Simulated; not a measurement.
GdPd3: relaxation of cell and atoms with BLYP+D3(BJ)

The system is GdPd3.

```
Gd Pd
1.0
     4.08000    0.00000    0.00000
     0.00000    4.08000    0.00000
     0.00000    0.00000    4.08000
Gd Pd
1 3
Direct
  0.00000 0.00000 0.00000
  0.50000 0.50000 0.00000
  0.50000 0.00000 0.50000
  0.00000 0.50000 0.50000
```

| Item | Value |
| --- | --- |
| Program | unnamed code |
| Task | relaxation of cell and atoms |
| Functional | BLYP |
| Dispersion | D3(BJ) |
| Potentials or basis | built-in PAW |
| Cutoff | 420 eV (not typed: the program's choice for these potentials) |
| k mesh | 7 × 7 × 7 |
| Occupations | fermi-dirac, width 0.05 eV |
| Spin | collinear spin, ferromagnetic start |
| Starting moments | [7.0, 0.0, 0.0, 0.0] μB |

```json
{"Relaxed volume": "16.97 Å³/atom", "Relaxed cell": "a = 4.079 Å, b = 4.079 Å, c = 4.079 Å, α = 90.00°, β = 90.00°, γ = 90.00°", "Space group after relaxing (to 0.05 Å)": "Pm-3m (No. 221)", "Energy gained by relaxing": "0.0 meV/atom", "Ionic steps": "3", "Pressure after relaxing": "0.0 GPa", "Net moment": "7.02 μB per cell", "Absolute moment": "7.03 μB per cell", "Site moments": "Gd +6.91; Pd +0.01 μB"}
```

Final structure:
```xyz
4
Lattice="4.0790 0.0000 0.0000 0.0000 4.0790 0.0000 0.0000 0.0000 4.0790" Properties=species:S:1:pos:R:3 pbc="T T T"
Gd    0.0000    0.0000    0.0000
Pd    2.0395    2.0395    0.0000
Pd    2.0395    0.0000    2.0395
Pd    0.0000    2.0395    2.0395
```

It took 10 s on 2 threads of AMD EPYC 7R13 Processor (Zen 3), with other jobs on the host, peak memory 0.51 GiB.

Caveat: the plane-wave basis is chosen anew once the cell has moved, so the energies of steps on either side of that aren't comparable; without U or exact exchange the f levels are misplaced, which can close gaps and shift moments and volumes; the PAW data sets come from PBE, with cores solved anew for the run's functional, which leaves a small shift of forces and pressure. The state reached can hang on the start; a lower one may exist.
